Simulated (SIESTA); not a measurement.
Crystal: Fe2O3 (Hematite).

```xyz
10
Lattice="2.5190 1.4543 4.5907 -2.5190 1.4543 4.5907 0.0000 -2.9087 4.5907" Properties=species:S:1:pos:R:3 pbc="T T T"
Fe    0.0000    0.0000    4.8932
Fe    0.0000    0.0000    1.9928
Fe    0.0000    0.0000    8.8788
Fe    0.0000    0.0000   11.7792
O     0.7706   -1.5740    8.0337
O    -1.7484    0.1197    8.0337
O     0.9779    1.4543    8.0337
O    -0.7706    1.5740    5.7383
O     1.7484   -0.1197    5.7383
O    -0.9779   -1.4543    5.7383
```

Base run:

- Program: SIESTA 5.4.2
- Functional: PBEGcGxHEG
- Potentials or basis: PseudoDojo 0.4 standard (PBE files)
- Basis: DZP (energy shift 0.002 Ry)
- Grid cutoff: 800 Ry
- Energy shift: 0.002 Ry
- k mesh: 5 × 5 × 5
- Occupations: fermi-dirac, width 0.05 eV
- Spin: collinear spin, ferromagnetic start
- Starting moments: [3.0, 3.0, 3.0, 3.0, 0.0, 0.0, 0.0, 0.0, 0.0, 0.0] μB

Its results: band gap on the k mesh none (metal or under the smearing width); pressure -11.1 GPa; net moment 14.74 μB per cell; site moments Fe +3.39; O +0.19 μB; largest force 0.782 eV/Å.

**Question.** The run is repeated on the same cell with these changes: functional from PBEGcGxHEG to PW91. What comes out?

**Answer.** Band gap on the k mesh none (metal or under the smearing width); pressure 1.6 GPa; net moment 15.84 μB per cell; site moments Fe +3.60; O +0.24 μB; largest force 0.582 eV/Å.

Caveats: semicore shells carry a single zeta, which can move pressures by several GPa and volumes by a few percent; the potentials were made for another functional, which shifts forces and pressure; the basis of atomic orbitals isn't converged, which shifts pressures, moduli and gaps; semilocal functionals often make such compounds metallic where correlation or magnetic order opens a gap, which also shifts bond lengths; only a ferromagnetic start was run, and an antiferromagnetic order may lie lower in energy.

Wall-clock times with 10 atoms in the input: PBEGcGxHEG band structure, 5.9 min on one thread of Arm Neoverse V2; PW91 band structure, 7 min on one thread of Arm Neoverse V1. Launch command of the longer: `siesta Fe2O3.fdf > Fe2O3.out 2>&1`. Each time covers all that its run computed. The hosts were shared, so the times are rough.
